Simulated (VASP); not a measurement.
The system is LaSbTe.

```xyz
6
Lattice="4.4099 0.0000 0.0000 0.0000 4.4099 0.0000 0.0000 0.0000 9.7400" Properties=species:S:1:pos:R:3 pbc="T T T"
La    2.2049    0.0000    2.7046
La    0.0000    2.2049    7.0354
Te    2.2049    0.0000    6.1115
Te    0.0000    2.2049    3.6285
Sb    2.2049    2.2049    0.0000
Sb    0.0000    0.0000    0.0000
```

The cell is a database's computed one.

| Quantity | Value |
| --- | --- |
| Program | VASP 6.6.1 |
| Task | relaxation of cell and atoms |
| Functional | AM05 |
| Potentials or basis | VASP PAW PBE potentials, release 54 (La, Te, Sb) |
| Cutoff | 600 eV |
| k mesh | 6 × 6 × 3 |
| Occupations | tetrahedron |
| Spin | no spin polarisation |

At the start: pressure -2.5 GPa; volume 31.57 Å³/atom.

**Question.** Where does the relaxation end?

**Answer.** Over 9 steps the energy falls by 12.3 meV/atom and the volume is 30.12 Å³/atom (-4.6 %); space group P4/nmm (No. 129, to 0.05 Å).

Step by step:
| step | energy change (eV) | largest force (eV/Å) | pressure (GPa) | volume (Å³) |
| --- | --- | --- | --- | --- |
| 1 | 0.0000 | 0.0314 | -2.55 | 189.41 |
| 2 | -0.0399 | 0.0608 | 1.82 | 175.97 |
| 3 | -0.0689 | 0.0305 | -0.05 | 181.09 |
| 4 | -0.0688 | 0.0314 | 0.00 | 180.93 |
| 5 | -0.0734 | 0.0095 | 0.02 | 180.70 |
| 6 | -0.0734 | 0.0092 | 0.01 | 180.70 |
| 7 | -0.0736 | 0.0078 | -0.02 | 180.80 |
| 8 | -0.0736 | 0.0025 | -0.02 | 180.80 |
| 9 | -0.0739 | 0.0090 | -0.01 | 180.74 |

Final structure:
```
La Te Sb
1.0
     4.34867    0.00000    0.00000
     0.00000    4.34867    0.00000
     0.00000    0.00000    9.55746
La Te Sb
2 2 2
Direct
  0.50000 0.00000 0.27773
  0.00000 0.50000 0.72227
  0.50000 0.00000 0.62735
  0.00000 0.50000 0.37265
  0.50000 0.50000 0.00000
  0.00000 0.00000 0.00000
```

Caveat: the PAW data sets were made with another functional, which shifts forces and pressure a little; tetrahedron occupations give inexact forces and stress in metals.

The AM05 cell relaxation behind this (6 atoms in its input) needed 17 min of wall time on one MPI rank of Intel Xeon Platinum 8488C (Sapphire Rapids). The host was shared with other jobs.
